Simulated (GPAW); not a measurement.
A run of GPAW 26.7.0 is set up as follows.

File run.py:

```python
from ase import Atoms
from ase.calculators.mixing import SumCalculator
from ase.filters import FrechetCellFilter
from ase.io import write
from ase.optimize import BFGS
from dftd3.ase import DFTD3
from gpaw import GPAW, PW, setup_paths

setup_paths.insert(0, '.')

atoms = Atoms(['Ni', 'O'],
              cell=[[0.0, 2.0859016414, 2.0859016414],
                    [2.0859016414, 0.0, 2.0859016414],
                    [2.0859016414, 2.0859016414, 0.0]],
              scaled_positions=[[0.0, 0.0, 0.0],
                                [0.5, 0.5, 0.5]],
              pbc=True)
atoms.set_initial_magnetic_moments([1.0, 0.0])

calc = GPAW(mode=PW(800),
            xc='PBEsol',
            kpts={'size': (9, 9, 9), 'gamma': True},
            occupations={'name': 'fermi-dirac', 'width': 0.05},
            nbands=22,
            convergence={'density': 1e-05, 'forces': 0.0001},
            maxiter=150,
            txt='gpaw.txt')
atoms.calc = SumCalculator([calc, DFTD3(damping='d3bj', params_tweaks=dict(method='pbesol', atm=True))])
opt = BFGS(FrechetCellFilter(atoms), trajectory='relax.traj', logfile='-')
done = opt.run(fmax=0.02, steps=60)
calc.write('gs.gpw')
write('result.traj', atoms)
print('Converged:', done)
print('Cell:', atoms.cell.cellpar().round(4))
print('Volume:', round(atoms.get_volume(), 4))
print(atoms.get_scaled_positions().round(5))
```

Potentials or basis: PAW data sets generated in the run's folder for this functional, pw.

The run is started by

```console
$ gpaw-setup -f PBEsol Ni O
$ OMP_NUM_THREADS=1 python run.py
```

What does it give for the relaxed volume?

8.81 Å³/atom.

Estimate the net moment.

1.07 μB per cell.

Estimate the band gap on the k mesh.

none (metal or under the smearing width).

Step by step:
```csv
step,energy change (eV),largest force (eV/Å),pressure (GPa),volume (Å³)
1,0.0000,0.0000,-6.48,18.15
2,-0.0055,0.0000,-5.04,18.01
3,-0.0118,0.0000,1.01,17.54
4,-0.0121,0.0000,-0.01,17.61
```

Caveat: each step starts from the last one's moments, so a moment once lost doesn't come back; the stock nickel data set gives pressures a few GPa off other programs; the real-space grid changes only in steps as the cell moves; a cell with one magnetic atom can't hold antiferromagnetic order, which such compounds often take; semilocal functionals often make such compounds metallic where correlation or magnetic order opens a gap, which also shifts bond lengths; pairwise dispersion overbinds metals, which lowers pressure and volume. With open d or f shells a metallic result of PBEsol can be an artefact of self-interaction; +U or a hybrid may open a gap.

Timing: the GPAW run behind this (2 atoms in its input) needed 1.9 min (wall time) on one thread of Arm Neoverse V2. The host was shared, so the time is rough.
